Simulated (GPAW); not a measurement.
# Ti (Im-3m) in GPAW: equation of state

How stiff is Ti in PBEsol, and what volume does it want? The cell is scaled to several volumes.

Program: GPAW 26.7.0. These are calculated values, not measurements. Logs are shortened: lines on timing, memory, paths and dates and some standing lists are left out, and cuts for length are marked. The log counts tension as positive stress, the text compression.

### 1 The structure

The structure is cubic, space group Im-3m (No. 229). The conventional cell has a = 3.282 Å, b = 3.282 Å, c = 3.282 Å, α = 90.00°, β = 90.00°, γ = 90.00°. Ti (site symmetry m-3m) has 8 Ti at 2.84 Å as nearest neighbours.

This isn't the form of Ti at room conditions, which is hcp.

### 2 Equation of state, PBEsol

Contents of run.py:

```python
from ase import Atoms
from ase.eos import EquationOfState
from ase.io import Trajectory
from ase.units import GPa
from gpaw import GPAW, PW, setup_paths

setup_paths.insert(0, '.')

atoms = Atoms(['Ti'],
              cell=[[-1.641, 1.641, 1.641],
                    [1.641, -1.641, 1.641],
                    [1.641, 1.641, -1.641]],
              scaled_positions=[[0.0, 0.0, 0.0]],
              pbc=True)

traj = Trajectory('eos.traj', 'w')
volumes, energies = [], []
for x in [0.94, 0.96, 0.98, 1.0, 1.02, 1.04, 1.06]:
    a = atoms.copy()
    a.set_cell(atoms.cell * x**(1 / 3), scale_atoms=True)
    calc = GPAW(mode=PW(600),
                xc='PBEsol',
                kpts={'size': (11, 11, 11), 'gamma': True},
                occupations={'name': 'fermi-dirac', 'width': 0.05},
                nbands=14,
                convergence={'density': 1e-05, 'energy': 1e-05},
                maxiter=150,
                txt=f'eos-{x:.2f}.txt')
    a.calc = calc
    energies.append(a.get_potential_energy(force_consistent=True))
    volumes.append(a.get_volume())
    p = -a.get_stress()[:3].mean() / GPa
    calc.write(f'eos-{x:.2f}.gpw')
    traj.write(a)
    print(f'{x:.2f} {volumes[-1]:10.4f} A^3 {energies[-1]:14.6f} eV {p:9.3f} GPa', flush=True)

v0, e0, B = EquationOfState(volumes, energies, eos='birchmurnaghan').fit()
print(f'V0 = {v0:.4f} A^3, E0 = {e0:.6f} eV, B0 = {B / GPa:.2f} GPa')
```

Potentials or basis: PAW data sets generated in the run's folder for this functional, pw.

Started as:

```bash
gpaw-setup -f PBEsol Ti
OMP_NUM_THREADS=1 python run.py
```

Log:

```text
__  _  _
 | _ |_)|_||  |
 |__||  | ||/\| - 26.7.0

Input parameters:
  mode=PW(ecut=600.0),
  convergence={'density': 1e-05, 'energy': 1e-05},
  kpts=MonkhorstPack(size=(11, 11, 11), gamma=True),
  maxiter=150,
  nbands=14,
  occupations=Occupations(name='fermi-dirac', width=0.05),
  xc=XC(name='PBEsol')

Diagonalizing LCAO Hamiltonian
Converting LCAO to pw mode

       Ti

Atoms  # Å, Bohr magnetons
|   | symbol |        x |        y |        z |    initial magnetic moments |
|---|--------|----------|----------|----------|-----------------------------|
| 0 |     Ti | 0.000000 | 0.000000 | 0.000000 | ( 0.0000,  0.0000,  0.0000) |

Unit cell  # Å
| periodic |         x |         y |         z |  lengths |     angles |
|----------|-----------|-----------|-----------|----------|------------|
|      yes | -1.607501 |  1.607501 |  1.607501 | 2.784273 | 109.471221 |
|      yes |  1.607501 | -1.607501 |  1.607501 | 2.784273 | 109.471221 |
|      yes |  1.607501 |  1.607501 | -1.607501 | 2.784273 | 109.471221 |

Number of symmetries: 48
Symmetry operations  # r_c * U_cc + t_c -> r_c
|    | kind |            matrix            |
|----|------|------------------------------|
|  0 |  σ   |  1, 1, 1,  0, 0,-1,  0,-1, 0 |
|  1 |  C4  |  1, 1, 1,  0, 0,-1, -1, 0, 0 |
|  2 |  C2  |  1, 1, 1,  0,-1, 0,  0, 0,-1 |
|  3 |  S6  |  1, 1, 1,  0,-1, 0, -1, 0, 0 |
|  4 |  S6  |  1, 1, 1, -1, 0, 0,  0, 0,-1 |
|  5 |  C4  |  1, 1, 1, -1, 0, 0,  0,-1, 0 |
|  6 |  E   |  1, 0, 0,  0, 1, 0,  0, 0, 1 |
|  7 |  σ   |  1, 0, 0,  0, 1, 0, -1,-1,-1 |
|  8 |  σ   |  1, 0, 0,  0, 0, 1,  0, 1, 0 |
|  9 |  C3  |  1, 0, 0,  0, 0, 1, -1,-1,-1 |
| 10 |  C3  |  1, 0, 0, -1,-1,-1,  0, 1, 0 |
| 11 |  σ   |  1, 0, 0, -1,-1,-1,  0, 0, 1 |
| 12 |  σ   |  0, 1, 0,  1, 0, 0,  0, 0, 1 |
| 13 |  C2  |  0, 1, 0,  1, 0, 0, -1,-1,-1 |
| 14 |  C3  |  0, 1, 0,  0, 0, 1,  1, 0, 0 |
| 15 |  S4  |  0, 1, 0,  0, 0, 1, -1,-1,-1 |
| 16 |  S4  |  0, 1, 0, -1,-1,-1,  1, 0, 0 |
| 17 |  C3  |  0, 1, 0, -1,-1,-1,  0, 0, 1 |
| 18 |  C3  |  0, 0, 1,  1, 0, 0,  0, 1, 0 |
| 19 |  S4  |  0, 0, 1,  1, 0, 0, -1,-1,-1 |
| 20 |  σ   |  0, 0, 1,  0, 1, 0,  1, 0, 0 |
| 21 |  C3  |  0, 0, 1,  0, 1, 0, -1,-1,-1 |
| 22 |  C2  |  0, 0, 1, -1,-1,-1,  1, 0, 0 |
| 23 |  S4  |  0, 0, 1, -1,-1,-1,  0, 1, 0 |
| 24 |  C4  |  0, 0,-1,  1, 1, 1,  0,-1, 0 |
| 25 |  σ   |  0, 0,-1,  1, 1, 1, -1, 0, 0 |
| 26 |  S6  |  0, 0,-1,  0,-1, 0,  1, 1, 1 |
| 27 |  C2  |  0, 0,-1,  0,-1, 0, -1, 0, 0 |
| 28 |  C4  |  0, 0,-1, -1, 0, 0,  1, 1, 1 |
| 29 |  S6  |  0, 0,-1, -1, 0, 0,  0,-1, 0 |
| 30 |  S6  |  0,-1, 0,  1, 1, 1,  0, 0,-1 |
| 31 |  C4  |  0,-1, 0,  1, 1, 1, -1, 0, 0 |
| 32 |  C4  |  0,-1, 0,  0, 0,-1,  1, 1, 1 |
| 33 |  S6  |  0,-1, 0,  0, 0,-1, -1, 0, 0 |
| 34 |  σ   |  0,-1, 0, -1, 0, 0,  1, 1, 1 |
| 35 |  C2  |  0,-1, 0, -1, 0, 0,  0, 0,-1 |
| 36 |  C2  | -1, 0, 0,  1, 1, 1,  0, 0,-1 |
| 37 |  S6  | -1, 0, 0,  1, 1, 1,  0,-1, 0 |
| 38 |  S6  | -1, 0, 0,  0, 0,-1,  1, 1, 1 |
| 39 |  C2  | -1, 0, 0,  0, 0,-1,  0,-1, 0 |
| 40 |  C2  | -1, 0, 0,  0,-1, 0,  1, 1, 1 |
| 41 |  i   | -1, 0, 0,  0,-1, 0,  0, 0,-1 |
| 42 |  S4  | -1,-1,-1,  1, 0, 0,  0, 1, 0 |
| 43 |  C3  | -1,-1,-1,  1, 0, 0,  0, 0, 1 |
| 44 |  C3  | -1,-1,-1,  0, 1, 0,  1, 0, 0 |
| 45 |  σ   | -1,-1,-1,  0, 1, 0,  0, 0, 1 |
| 46 |  S4  | -1,-1,-1,  0, 0, 1,  1, 0, 0 |
| 47 |  C2  | -1,-1,-1,  0, 0, 1,  0, 1, 0 |

BZ-sampling:
  Number of BZ points: 1331
  Number of IBZ points: 56

  Monkhorst-Pack size: [11, 11, 11]
  Monkhorst-Pack shift: [0, 0, 0]

K-points  # in reciprocal-cell coordinates
|     |                                coordinates |     weight |
|-----|--------------------------------------------|------------|
|   0 | (  0.00000000,   0.00000000,   0.00000000) | 0.00075131 |
|   1 | (  0.09090909,   0.00000000,   0.00000000) | 0.00901578 |
|   2 | (  0.09090909,   0.09090909,  -0.09090909) | 0.00450789 |
|   3 | (  0.18181818,   0.00000000,  -0.09090909) | 0.01803156 |
|   4 | (  0.18181818,   0.00000000,   0.00000000) | 0.00901578 |
|   5 | (  0.18181818,   0.09090909,  -0.09090909) | 0.01803156 |
|   6 | (  0.18181818,   0.18181818,  -0.18181818) | 0.00450789 |
|   7 | (  0.27272727,  -0.09090909,  -0.09090909) | 0.00601052 |
|   8 | (  0.27272727,   0.00000000,  -0.09090909) | 0.03606311 |
|   9 | (  0.27272727,   0.00000000,   0.00000000) | 0.00901578 |
| ... |                                            |            |
|  55 | (  0.45454545,   0.45454545,   0.45454545) | 0.00601052 |

Plane wave coefficients: 571
Cutoff: 600.0 eV

Spin-components: 1 (collinear spins)
Bands:           14
Projectors:      6
Spin-degeneracy: 2
Datatype:        complex128

Parallelization:
  kpt:    1
  domain: 1
  band:   1

Density:
  Valence electrons: 12.0
  Components: 1
  Grid points: [16 16 16]
  Charge: 0.0  # |e|

Potential:
  Grid points: [16 16 16]

species:
  Ti:
    name:    Titanium
    Z:       22.0
    valence: 12
    core:    10
    charge:  0.0  # [|e|]
    compensation charges:
      type: gauss
      rc: 0.38  # [Å]
      lmax: 2
    cutoffs:
      filter: 2.23  # [Å]
      core: 1.02  # [Å]
    projectors
    | kind |    occ | energy [eV] | rcut [Å] |
    |------|--------|-------------|----------|
    |   3s |  2.000 |     -62.441 |    1.270 |
    |   4s |  2.000 |      -4.477 |    1.270 |
    |   3p |  6.000 |     -38.776 |    1.058 |
    |   4p |  0.000 |      -1.449 |    1.058 |
    |   3d |  2.000 |      -4.275 |    1.058 |
    |    d |        |      22.937 |    1.058 |

    Using partial waves for Ti as LCAO basis

Reference energy: -23197.747648  # eV

eigensolver:
[... 26 lines left out ...]
convergence criteria:
- Maximum integral of absolute [dens]ity change: 1e-05 electrons / valence electron
- Maximum [total energy] change in last 3 cyles: 1e-05 eV / valence electron
- Maximum integral of absolute [eigenst]ate change: 4e-08 eV^2 / valence electron
maximum number of iterations: 150

SCF iterations
|iter     | |      energy | eigst |  dens |
|---------|-|-------------|-------|-------|
|iter:   1| |   -7.280899 | -0.08 |       |
|iter:   2| |   -7.227563 | -3.02 | -1.25 |
|iter:   3| |   -7.062380 | -1.87 | -1.31 |
|iter:   4| |   -7.065940 | -3.83 | -2.11 |
|iter:   5| |   -7.067604 | -4.09 | -2.41 |
|iter:   6| |   -7.067621 | -6.40 | -3.67 |
|iter:   7| |   -7.067622c| -6.80 | -3.91 |
|iter:   8| |   -7.067622c| -8.46c| -5.21c|

Converged in 8 steps
Energy contributions relative to reference atoms: (reference = -23197.747648)

Energy contributions:
  Kinetic:           5.568466
  Coulomb:          -4.890099
  Zero:              0.006850
  External:          0.000000
  Xc:               -7.743015
  Entropy:          -0.019647
  Spinorbit:         0.000000
  ----------------------------
  Free energy:      -7.077445
  Extrapolated:     -7.067622

dipole moment: (-5.126234, -5.126234, -5.126234)  # |e|*Ang

Fermi level: 8.625
Eigenvalues  # (at kpt = [0.000, 0.000, 0.000])
| band index |      eig [eV] | occ [0-2] |
|------------|---------------|-----------|
|          0 |       -47.530 |     2.000 |
|          1 |       -23.450 |     2.000 |
|          2 |       -23.450 |     2.000 |
|          3 |       -23.450 |     2.000 |
|          4 |         2.621 |     2.000 |
|          5 |         9.672 |     0.000 |
|          6 |         9.672 |     0.000 |
|          7 |         9.672 |     0.000 |
|          8 |        11.543 |     0.000 |
|          9 |        11.543 |     0.000 |
|         10 |        26.400 |     0.000 |
|         11 |        26.400 |     0.000 |
|         12 |        26.400 |     0.000 |
|         13 |        32.617 |     0.000 |

No gap
No difference between direct/indirect transitions

Stress tensor  # eV/Ang^3
|         x |         y |         z |
|-----------|-----------|-----------|
|  0.006427 | -0.000000 | -0.000000 |
| -0.000000 |  0.006427 |  0.000000 |
| -0.000000 |  0.000000 |  0.006427 |

# Writing to eos-0.94.gpw (mode='')
```

Run time: 54 s. Hardware: 1 thread of Intel Xeon Platinum 8488C (Sapphire Rapids), shared host; peak memory 0.19 GiB.

Results:

```
Equilibrium volume : 16.60 Å³/atom (rough: see the caveat)
Bulk modulus       : 111 GPa (rough)
```

Energy against volume, from the lowest point:
```csv
volume (Å³/atom),energy (meV/atom)
16.616,0.00
16.969,2.76
17.323,10.29
17.676,22.16
18.030,38.02
18.383,57.50
18.737,80.33
```

Caveat: the minimum lies near or beyond the end of the volumes run.
